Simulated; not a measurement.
Li2AlGaSi2H4O10, one structure, two calculations

Cell: a computed structure from the Materials Project (it need not be an observed phase), atoms as given.

Space group P2_1 (No. 4); a = 8.3185, b = 5.0529, c = 10.6046 Å, β = 90.06°.

| site | Wyckoff | site symmetry | x | y | z |
| --- | --- | --- | --- | --- | --- |
| Li1 | 2a | 1 | 0.6865 | 0.7570 | 0.1862 |
| Li3 | 2a | 1 | 0.1793 | 0.2592 | 0.3116 |
| Al | 2a | 1 | 0.0808 | 0.7521 | 0.1561 |
| Ga | 2a | 1 | 0.5818 | 0.2546 | 0.3449 |
| Si9 | 2a | 1 | 0.8751 | 0.2512 | 0.1429 |
| Si11 | 2a | 1 | 0.3699 | 0.7521 | 0.3536 |
| H13 | 2a | 1 | 0.3302 | 0.3444 | 0.0379 |
| H15 | 2a | 1 | 0.8302 | 0.8460 | 0.4646 |
| H17 | 2a | 1 | 0.4605 | 0.1156 | 0.0188 |
| H19 | 2a | 1 | 0.9608 | 0.6152 | 0.4816 |
| O21 | 2a | 1 | 0.5848 | 0.7797 | 0.0174 |
| O23 | 2a | 1 | 0.0828 | 0.2797 | 0.4819 |
| O25 | 2a | 1 | 0.7225 | 0.1326 | 0.2234 |
| O27 | 2a | 1 | 0.2201 | 0.6357 | 0.2695 |
| O29 | 2a | 1 | 0.5407 | 0.6086 | 0.3117 |
| O31 | 2a | 1 | 0.0392 | 0.0905 | 0.1863 |
| O33 | 2a | 1 | 0.6706 | 0.1824 | 0.4992 |
| O35 | 2a | 1 | 0.1600 | 0.6952 | 0.0058 |
| O37 | 2a | 1 | 0.3882 | 0.0708 | 0.3240 |
| O39 | 2a | 1 | 0.8993 | 0.5674 | 0.1756 |

One atom of each set is listed.

First run. Computed with an electronic-structure code: DFT, PBE, plane waves and PAW, scalar-relativistic, 420 eV cutoff, Γ-centred 3×5×3 k-points, Fermi–Dirac smearing 0.02 eV.

```tsv
site	V_zz (10²¹ V/m²)	η
Al	-0.75	0.39
Ga	-2.46	0.26
Si9	-0.83	0.43
Si11	-0.67	0.43
H13	4.01	0.09
H19	3.49	0.12
O21	-13.98	0.87
O23	-13.96	0.86
O25	8.76	0.54
O29	7.54	0.82
O31	6.06	0.69
O33	8.74	0.42
O35	6.82	0.31
O37	7.46	0.79
```

Second run. The same atoms and settings, except that the functional is r2SCAN and the cutoff is 500 eV.

(1) Given the first result, estimate the second.

## Answers

(1) 

```
site    V_zz     η  change of V_zz
  Al   -0.73  0.40           +0.02
  Ga   -2.47  0.28           -0.01
 Si9   -0.83  0.42            0.00
Si11   -0.67  0.54            0.00
 H13    3.92  0.09           -0.09
 H19    3.40  0.12           -0.09
 O21  -14.41  0.86           -0.43
 O23  -14.39  0.85           -0.43
 O25    8.56  0.53           -0.20
 O29    7.36  0.80           -0.18
 O31    5.94  0.66           -0.12
 O33    8.49  0.42           -0.25
 O35    6.62  0.29           -0.20
 O37    7.29  0.76           -0.17
```

The largest change of V_zz is on O23, from -13.96 to -14.39. In per cent, |V_zz| changes by -3 on Al, 0 on Ga, -1 to 0 on Si, -3 to -2 on H, -3 to +3 on O (all sites that start above 0.5). The table leaves out 6 of the 20 sites, with |V_zz| up to 6.84; their tensors move by 0.20 at most along any direction. The statements above cover all sites.

The lattice is static: at room temperature water may turn and average the couplings of its hydrogen.
For the second run: At this cell the principal stresses reach 5 GPa in size with r2SCAN, which can matter for small gradients. The largest force is 0.6 eV/Å, so the atoms aren't at the calculated equilibrium and relaxing them would move these values. With these PAW files V_zz is typically within 2 to 3 % of all-electron values, but misses above 10 % occur on Al.

Of two timed runs behind this (inputs of 40 atoms), the shorter took 3.3 min of wall time and the longer 5.5 min, on one thread of Arm Neoverse V1. Launch command: `dft run input.yaml --threads 1 --pin off --max-ram 2560MiB --backend cpu --events-out ev --progress --plain --runs-dir out`. The hosts were shared, so the times are rough. The program was a development build.
